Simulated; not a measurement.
The system is NbW.

```xyz
2
Lattice="1.6174 -2.2736 0.0000 1.6174 2.2736 0.0000 0.0000 0.0000 4.5985" Properties=species:S:1:pos:R:3 pbc="T T T"
W     1.6174    0.0000    2.2992
Nb    0.0000    0.0000    0.0000
```

The cell comes from a database or a generator and needn't be the stable form of this composition.

Base run:

| Property | Result |
| --- | --- |
| Program | unnamed code |
| Functional | PBEsol |
| Potentials or basis | all-electron LAPW, scalar-relativistic |
| Cutoff | 273 eV |
| Density cutoff | 1091 eV |
| Basis error allowed | 0.001 eV/atom |
| k mesh | 10 × 10 × 6 |
| Occupations | fermi-dirac, width 0.05 eV |
| Spin | no spin polarisation |

Its results: pressure -6.7 GPa.

Problem. After a change of settings the same cell gave: pressure 0.6 GPa. Which change was it?
A. functional from PBEsol to r2SCAN
B. functional from PBEsol to LDA
C. k mesh from 10 × 10 × 6 to 8 × 8 × 4
D. potentials or basis from all-electron LAPW, scalar-relativistic to all-electron LAPW, non-relativistic

Solution. D.

Caveats: relativity is left out, which matters for the heavier elements (some runs).

Not every run made on this cell is shown here.

Run times: 7 timed runs behind this (inputs of 2 atoms) needed 21 s to 2.1 min of wall time each (median 1.9 min), on one thread of various AMD EPYC, Arm Neoverse and Intel Xeon processors. Of these: r2SCAN band structure, 21 s; LDA band structure, 2 min. Each time covers all that its run computed. The hosts were shared with other jobs. The program was a development build.
